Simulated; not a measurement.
# HfS: further runs on the relaxed cell

An exercise on one series of results from a longer session: the logs are not shown, and one member is left open.

Program: an electronic-structure code. Level of theory: DFT PBEsol, scalar-relativistic, plane waves, PAW. These are calculated values, not measurements.

1 further run of the same task is left out (set aside as unsound or not needed).

**The starting structure**

It takes space group P-6m2 (No. 187, hexagonal). Conventional cell: a = 3.358 Å, b = 3.358 Å, c = 3.407 Å, α = 90.00°, β = 90.00°, γ = 120.00°. Hf (site symmetry -6m2) has 6 S at 2.58 Å as nearest neighbours. Around S (site symmetry -6m2) lie 6 Hf at 2.58 Å.

As a file:

```cif
data_structure
_symmetry_space_group_name_H-M 'P-6m2'
_symmetry_Int_Tables_number 187
_cell_length_a 3.3584
_cell_length_b 3.3584
_cell_length_c 3.4075
_cell_angle_alpha 90.000
_cell_angle_beta 90.000
_cell_angle_gamma 120.000
_cell_volume 33.28
loop_
_atom_site_label
_atom_site_type_symbol
_atom_site_symmetry_multiplicity
_atom_site_Wyckoff_symbol
_atom_site_fract_x
_atom_site_fract_y
_atom_site_fract_z
_atom_site_occupancy
Hf1 Hf 1 a 0.00000 0.00000 0.00000 1
S1 S 1 f 0.66667 0.33333 0.50000 1
```

It goes back to an entry of the Materials Project, which need not be the stable form.

It is the result of an earlier relaxation at this level (volume 16.64 Å³/atom; gap on the mesh: none (metal)).

The first run:

input.yaml reads:

```yaml
crystal:
  lattice:
    - [3.3584261205, 0.0, 0.0]
    - [-1.6792130602, 2.9084823371, 0.0]
    - [0.0, 0.0, 3.4074946624]
  atoms:
    - { symbol: Hf, position: [0.0, 0.0, 0.0] }
    - { symbol: S, position: [0.6666666667, 0.3333333333, 0.5] }
basis:
  ecutwfc: 420
kpoints:
  mp_grid: { grid: [12, 12, 12] }
  band_path:
    path:
      - [[0.0, 0.0, 0.0], [0.5, 0.0, 0.0], [0.33333333, 0.33333333, 0.0], [0.0, 0.0, 0.0], [0.0, 0.0, 0.5], [0.5, 0.0, 0.5], [0.33333333, 0.33333333, 0.5], [0.0, 0.0, 0.5]]
      - [[0.5, 0.0, 0.5], [0.5, 0.0, 0.0]]
      - [[0.33333333, 0.33333333, 0.5], [0.33333333, 0.33333333, 0.0]]
    npoints: 14
hamiltonian:
  xc: pbesol
scf:
  occupations: { method: gaussian, width: 0.1 }
  n_extra_bands: 6
output:
  forces: true
  stress: true
  eigenvalues: true
  populations: true
  dos: { projected: true, de: 0.02, nscf_kmesh: { grid: [18, 18, 18] } }
  bader: true
  write_density: true
  write_potential: true
  elf: true
  volumetric_format: npy
```

Launch:

```sh
> dft run input.yaml --threads 1 --pin off --max-ram 2560MiB --backend cpu --events-out ev --progress --plain --runs-dir out
```

Steps of the session up to this table: Bands, states and charges; Point at V/V0 = 0.97; Volume × 1.03; Volume × 0.94; Volume × 1.06.

One table of the session follows, with a row left open; its other results are not shown here.

It belongs to the step «Fit of the equation of state». 

```
volume (Å³/atom)  energy above the lowest point (meV/atom)  pressure (GPa)
          15.644                                      34.0           11.48
          16.143                                         ?               ?
          16.642                                       0.0           -0.01
          17.141                                       7.3           -4.54
          17.641                                      27.6           -8.42
```

**Question.** Estimate the row for volume (Å³/atom) = 16.143.

Worked estimate for «energy above the lowest point (meV/atom)». A straight line through the neighbours (15.644, 34.0) and (16.642, 0.0) gives 34.0 + (0.0 − 34.0) × (16.143 − 15.644) / (16.642 − 15.644) = 17.0; a parabola fitted to 3 rows on both sides gives 8.9.

**Answer.** energy above the lowest point (meV/atom): 8.0; pressure (GPa): 5.29. In «energy above the lowest point (meV/atom)» the line misses by +9.0 and the parabola by +0.9.

Wall time of the runs with 2 atoms in the input, where recorded: PBEsol fixed-volume relaxation (4 runs), 31 to 33 s each on one thread of Arm Neoverse V2; PBEsol single point, 40 s on one thread of Arm Neoverse V2; PBEsol cell relaxation, 46 s on one thread of Arm Neoverse V1. The times give a sense of scale, and aren't a controlled comparison. The hosts were shared, and the program was a development build.
